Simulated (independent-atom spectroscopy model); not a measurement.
**CaZn₂N₂: ion backscattering**

Material: CaZn₂N₂, density 5.36 g/cm³ (from a DFT-relaxed cell). Calculated for a thin film: kinematic factor at the mean atomic weight, Rutherford cross section in the laboratory frame with L'Ecuyer screening, area = atoms × cross section. Energy loss, isotope splitting and nuclear resonances are left out, resolution is ideal, and atoms about as light as the ion give no peak.

Conditions: 2 MeV ⁷Li ions, scattering angle 170°.

```
energy (keV)  assignment  relative intensity  kinematic factor  cross section (b/sr)
         225           N                 3.2            0.1123                0.0819
         991          Ca                21.4            0.4955                  1.11
        1304          Zn               100.0            0.6520                  2.58
```

Problem. How do the shares of the listed intensity compare with the atomic fractions?

Solution. Zn: 80.2 % of the intensity, 40.0 % of the atoms; Ca: 17.2 % of the intensity, 20.0 % of the atoms; N: 2.5 % of the intensity, 40.0 % of the atoms. The Rutherford cross section grows roughly as Z².
